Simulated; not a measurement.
A plane-wave DFT run (scalar-relativistic PAW potentials unless the input names others): input and command.

```yaml
crystal:
  lattice:
    - [3.8415253232, 0.0, 0.0]
    - [-1.9207626616, 3.3268585192, 0.0]
    - [0.0, 0.0, 6.3373757922]
  atoms:
    - { symbol: Ga, position: [0.6666666667, 0.3333333333, 0.5001335292] }
    - { symbol: Ga, position: [0.3333333333, 0.6666666667, 0.0001335292] }
    - { symbol: P, position: [0.6666666667, 0.3333333333, 0.8738664708] }
    - { symbol: P, position: [0.3333333333, 0.6666666667, 0.3738664708] }
basis:
  ecutwfc: 500
kpoints:
  mp_grid: { grid: [12, 12, 4] }
hamiltonian:
  xc: r2scan
scf:
  occupations: { method: gaussian, width: 0.02 }
  max_iter: 2
output:
  forces: true
  eigenvalues: true
  stress: true
```

```bash
dft run input.yaml --threads 1 --pin off --max-ram 3072MiB --backend cpu --events-out ev --progress --plain --runs-dir out
```

Abridged log:
```
Basis set: ecut = 500 eV, 2033 PW (Γ), exchange–correlation on 120×120×192 points (64 copies of the dense FFT grid, shifted against one another)
Bands: 22, of which v1, the nominal top of the filled ones, is band 18 counted from 1 (17 counted from 0)
Symmetry: 12 space group operations
k-points: 57 of 576 (time reversal used)
SCF iter   1: F=—  HF=-9100.909715 eV  |F-HF|=—  |Δ(HF+E_count)|=         —  Δρ=8.24e-3  dr2=3.40e-2  dr2_τ=1.47e-2  ethr=1.77e-3  ⟨swp⟩=5.4  Hψ=13948  notcnv=0
SCF iter   2: F=—  HF=-9100.930195 eV  |F-HF|=—  |Δ(HF+E_count)|=   2.05e-2  Δρ=2.41e-3  dr2=2.25e-3  dr2_τ=1.63e-4  ethr=9.45e-5  ⟨swp⟩=4.0  Hψ=8806  notcnv=0
```

Problem. What is wrong with this input?

Solution. The fault is too few SCF iterations (scf.max_iter: not typed → 2, the first being the value of the sound run). Setting it back cures it. The log, from which this was withheld above, says: «Error: did not converge after 2 iterations: onsite_residual = 3.89e-3 (threshold 1.00e-7), under the density mixer `msr1`, which `scf.mixing.algorithm: auto` chose by the deck's other keys (type `scf.mixing.algorithm: msr1` to keep it); raise `scf.max_iter`, which need not help a stalled SCF, or adjust the mixing (`scf.mixing`) or, under a smearing, its width (`scf.occupations.width` …» The run stopped without converging. A reference run on usual settings, whose relaxation ended at this geometry, converged, and the end of its own relaxation has pressure 0.02 GPa, largest force 0.002 eV/Å, gap on the mesh 1.74 eV.

The run took 15 s on 1 thread of Arm Neoverse V2, on a shared host, peak memory 0.44 GiB.